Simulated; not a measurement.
# Al2InN3: a stretch of c alone

An exercise on one series of results from a longer session: the logs are not shown, and one member is left open.

Computed with an electronic-structure code (DFT PBEsol, scalar-relativistic, plane waves, PAW, unless a step's input says otherwise).

2 further runs of the same task are left out: 2 set aside as unsound or not needed.

## The starting structure

It takes space group Cmc2_1 (No. 36, orthorhombic). Conventional cell: a = 9.757 Å, b = 5.611 Å, c = 5.207 Å, α = 90.00°, β = 90.00°, γ = 90.00°. Around Al (site symmetry 1) lie 4 N at 1.89 to 1.90 Å. In (site symmetry m) is surrounded by 4 N at 2.16 to 2.18 Å. Around N (site symmetry 1) lie 3 Al at 1.89 to 1.90 Å and 1 In at 2.16 Å. N (site symmetry m) is surrounded by 2 Al at 1.89 Å and 2 In at 2.16 to 2.18 Å.

Structure file:

```xyz
12
Lattice="4.8786 -2.8055 0.0000 4.8786 2.8055 0.0000 0.0000 0.0000 5.2074" Properties=species:S:1:pos:R:3 pbc="T T T"
Al    1.6732    0.9175    5.1639
Al    8.0840    0.9175    5.1639
Al    8.0840   -0.9175    2.5603
Al    1.6732   -0.9175    2.5603
In    4.8786    0.9978    5.1405
In    4.8786   -0.9978    2.5368
N     1.7992    0.8361    1.8551
N     7.9580    0.8361    1.8551
N     7.9580   -0.8361    4.4588
N     1.7992   -0.8361    4.4588
N     4.8786    1.1222    2.1092
N     4.8786   -1.1222    4.7129
```

It goes back to an entry of the Materials Project, which need not be the stable form.

It is the result of an earlier relaxation at this level (volume 11.88 Å³/atom; gap on the mesh: 2.25 eV).

The first run:

input.yaml reads:

```yaml
crystal:
  lattice:
    - [4.8785906478, -2.8054713644, 0.0]
    - [4.8785906478, 2.8054713644, 0.0]
    - [0.0, 0.0, 5.2073727251]
  atoms:
    - { symbol: Al, position: [0.0079566437, 0.33500487, 0.9916587942] }
    - { symbol: Al, position: [0.66499513, 0.9920433563, 0.9916587942] }
    - { symbol: Al, position: [0.9920433563, 0.66499513, 0.4916587942] }
    - { symbol: Al, position: [0.33500487, 0.0079566437, 0.4916587942] }
    - { symbol: In, position: [0.3221647635, 0.6778352365, 0.9871632693] }
    - { symbol: In, position: [0.6778352365, 0.3221647635, 0.4871632693] }
    - { symbol: "N", position: [0.0353888602, 0.333396618, 0.356239675] }
    - { symbol: "N", position: [0.666603382, 0.9646111398, 0.356239675] }
    - { symbol: "N", position: [0.9646111398, 0.666603382, 0.856239675] }
    - { symbol: "N", position: [0.333396618, 0.0353888602, 0.856239675] }
    - { symbol: "N", position: [0.2999935021, 0.7000064979, 0.4050397624] }
    - { symbol: "N", position: [0.7000064979, 0.2999935021, 0.9050397624] }
basis:
  ecutwfc: 420
kpoints:
  mp_grid: { grid: [6, 6, 6] }
hamiltonian:
  xc: pbesol
scf:
  occupations: { method: gaussian, width: 0.02 }
output:
  forces: true
  stress: true
  eigenvalues: true
```

On the command line:

```sh
dft run input.yaml --threads 2 --pin off --max-ram 5120MiB --backend cpu --events-out ev --progress --plain --runs-dir out
```

Among the steps run: The unstrained reference; Seeking the band edges; The cell strained by -2.0 %; Band edges over the zone at -2.0 %; Strain +2.0 %; The gap over the whole zone at +2.0 %; At -4.0 %; Seeking the band edges at -4.0 %; At +4.0 %; The gap over the whole zone at +4.0 %.

One table of the session follows, with a row left open; its other results are not shown here.

It belongs to the step «Energy, stress and gap against strain». Lengths are those of the vectors of the cell that was run; stresses in GPa:

```
strain (%)  ΔE (meV/atom)  c (Å)
      -4.0           19.1  4.999
      -2.0              ?      ?
      +0.0            0.0  5.207
      +2.0            4.6  5.312
      +4.0           18.4  5.416
```

**Question.** Estimate the row for strain (%) = -2.0.

Worked estimate for «ΔE (meV/atom)». A straight line through the neighbours (-4.0, 19.1) and (0.0, 0.0) gives 19.1 + (0.0 − 19.1) × (-2.0 + 4.0) / (0.0 + 4.0) = 9.6; a parabola fitted to 3 rows on both sides gives 4.8.

As computed: ΔE (meV/atom): 4.8; c (Å): 5.103. In «ΔE (meV/atom)» the line misses by +4.8 and the parabola by 0.0.

ΔE is over the unstrained cell. Stress in GPa, positive in compression, on the Cartesian axes of the input.

Limits of these values: Warnings in the runs' records: stress scf threshold loose.

Run times: 10 of the runs behind this (inputs of 12 atoms) took 14 to 80 s of wall time each (median 46 s), on 2 threads of Intel Xeon Platinum 8375C (Ice Lake). Of these: PBEsol single point, 14 s; PBEsol relaxation (4 runs), 68 to 80 s each. The times give a sense of scale, and aren't a controlled comparison. The hosts were shared, and the program was a development build.
